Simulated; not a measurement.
Runs of the program on NbTe2. Symmetry: P-3m1, No. 164, trigonal system. Conventional cell: a = 3.720 Å, b = 3.720 Å, c = 7.148 Å, α = 90.00°, β = 90.00°, γ = 120.00°. Te (site symmetry 3m) is surrounded by 3 Nb at 2.81 Å. Nb (site symmetry -3m) is surrounded by 6 Te at 2.81 Å. Measurements of this composition are mostly on another form, of space group No. 12.

```csv
task,level,k mesh,cutoff (eV),smearing,points for each segment of the path,mesh quality,gap on the mesh (eV),V0 of scaled cells (Å³/atom),B0 (GPa),largest force (eV/Å)
band structure,HSEsol,4 × 4 × 2,420,fermi-dirac 0.05 eV,4,coarse,none,-,-,(b)
equation of state,PBEsol,8 × 8 × 4,420,fermi-dirac 0.05 eV,-,not flagged,-,27.27,(a),-
single point,LDA,8 × 8 × 4,420,gaussian 0.05 eV,-,not flagged,none,-,-,0.32
equation of state,r2SCAN,8 × 8 × 4,500,fermi-dirac 0.05 eV,-,not flagged,-,28.34,79,-
phonons,PBEsol+D3(BJ),6 × 6 × 3,420,gaussian 0.01 eV,-,not flagged,none,-,-,-
```

Alike in all rows: potentials or basis built-in PAW; no spin polarisation; cell as given.

Q: Estimate the missing entries.

A: (a) 84; (b) 0.37.

Caveats: some runs use coarse meshes; the PAW data sets come from PBE, with cores solved anew for the run's functional, which leaves a small shift of forces and pressure; the cell was scaled at fixed shape and fractional positions, which overstates the stiffness of a crystal with free parameters, most of all of layers and chains (some runs); this functional lacks dispersion, which binds the layers, so the pressure and a relaxed spacing across them are unreliable (some runs).

A k mesh can miss the band edges, and the runs leave out spin-orbit coupling on Nb, Te.

A gap of «none» marks a metal or a gap under the smearing width.

Not every run made on this cell is shown here.

Wall times: LDA single point (3 atoms), 2.5 s on one thread; PBEsol+D3(BJ) phonon run, 26 s on one thread; PBEsol equation of state (3 atoms), 28 s on one thread; r2SCAN equation of state (3 atoms), 61 s on one thread; HSEsol band structure (3 atoms), 4.4 min on 2 threads. They ran on Intel Xeon at 2.1 GHz (Emerald Rapids) or Intel Xeon at 2.3 GHz. This isn't a like-for-like benchmark. The hosts were shared, so the times are rough. The program was a development build.
